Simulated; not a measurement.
Ti2Ag under changes of volume

One of the cells (17.095 Å³/atom); the others are scaled copies at fixed shape and fractional positions:

```
Ag Ti
1.0
    -1.47266    1.47266    5.91196
     1.47266   -1.47266    5.91196
     1.47266    1.47266   -5.91196
Ag Ti
1 2
Direct
  0.00000 0.00000 0.00000
  0.67151 0.67151 0.00000
  0.32849 0.32849 0.00000
```

The cell comes from a database or a generator and needn't be the stable form of this composition.

| Item | Value |
| --- | --- |
| Program | unnamed code |
| Functional | LDA |
| Potentials or basis | built-in PAW |
| Cutoff | 420 eV (not typed: the program's choice for these potentials) |
| k mesh | 13 × 13 × 13 |
| Occupations | fermi-dirac, width 0.05 eV |
| Spin | no spin polarisation |

```tsv
volume (Å³/atom)	energy over the lowest point (meV/atom)	pressure (GPa)	largest force (eV/Å)
16.070	0.00	-0.3	0.088
16.412	3.59	-3.0	0.048
16.753	?	?	?
17.095	26.89	-7.7	0.035
17.437	45.47	-9.7	0.076
17.779	68.02	-11.4	0.117
18.121	94.11	-13.0	0.158
```

Problem. What does the run at 16.753 Å³/atom give?

Solution. Energy over the lowest point 12.76 meV/atom; pressure -5.5 GPa; largest force 0.006 eV/Å.

Worked out: A Birch-Murnaghan fit of order 3 (a polynomial in V^(-2/3)) to the other rows has its minimum at 16.04 Å³/atom, just outside them, with B0 = V·E''(V) = 139 GPa and B' = 4.4 at fixed shape and positions, which overstates the stiffness. It gives 12.74 meV/atom at 16.753 Å³/atom, against the run's 12.76, and -dE/dV = -5.5 GPa, against -5.5.

Energies are extrapolated to zero smearing.

Caveats: the PAW data sets come from PBE, with cores solved anew for the run's functional, which leaves a small shift of forces and pressure.

Cost: 7 timed runs behind this (LDA single point; inputs of 3 atoms) took 6.8 to 12 s of wall time each (median 7.4 s), on 2 threads of Arm Neoverse V1. Launch command: `dft run input.yaml --threads 2 --pin off --max-ram 5632MiB --backend cpu --events-out ev --progress --plain --runs-dir out`. The hosts were shared, and the program was a development build.
